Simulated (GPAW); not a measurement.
Runs of GPAW 26.7.0 on In. It takes space group P6_3/mmc (No. 194, hexagonal). The conventional cell has a = 3.335 Å, b = 3.335 Å, c = 5.509 Å, α = 90.00°, β = 90.00°, γ = 120.00°. In (site symmetry -6m2) is surrounded by 12 In at 3.34 to 3.36 Å. This isn't the form of In at room conditions, which is tetragonal.

```csv
task,level,potentials or basis,cell,k mesh,smearing,band path,band points,optimizer,fmax,max steps,gap on the mesh (eV),pressure (GPa),relaxed volume (Å³/atom)
band structure,PBEsol,"PAW data sets generated in the run's folder for this functional, pw",as given,7 × 7 × 4,fermi-dirac 0.05 eV,"GMKGALHA,LM,KH",80,-,-,-,-,-2.1,-
single point,PBEsol,"PAW data sets generated in the run's folder for this functional, pw",as given,9 × 9 × 5,gaussian 0.02 eV,-,-,-,-,-,none,(b),-
relaxation of cell and atoms,PBEsol+D4,"PAW data sets generated in the run's folder for this functional, pw",relaxed,8 × 8 × 4,fermi-dirac 0.05 eV,-,-,BFGS,0.02 eV/Å,60,none,0.0,25.03
band structure,LDA,"the program's PAW data sets (release 1.2.1) made for this functional, pw",as given,7 × 7 × 4,fermi-dirac 0.05 eV,"GMKGALHA,LM,KH",80,-,-,-,-,(a),-
relaxation of cell and atoms,PBEsol+D3,"PAW data sets generated in the run's folder for this functional, pw",relaxed,8 × 8 × 4,fermi-dirac 0.05 eV,-,-,BFGS,0.02 eV/Å,60,none,0.0,25.10
```

Alike in all rows: no spin polarisation; cutoff (eV) 600.

Estimate the missing entries.

(a) -3.5; (b) -1.9.

Caveats: the real-space grid changes only in steps as the cell moves (some runs); pairwise dispersion overbinds metals, which lowers pressure and volume (some runs).

A k mesh can miss the band edges, and the runs leave out spin-orbit coupling on In.

A gap of «none» marks a metal or a gap under the smearing width.

Not every run made on this cell is shown here.

Wall times with 2 atoms in the input: PBEsol single point, 25 s; LDA band structure, 41 s; PBEsol band structure, 43 s; PBEsol+D3 cell relaxation, 2.9 min; PBEsol+D4 cell relaxation, 2.9 min. They ran on one thread of Arm Neoverse V2. Each time covers all that its run computed. The hosts were shared with other jobs, which can slow a run.
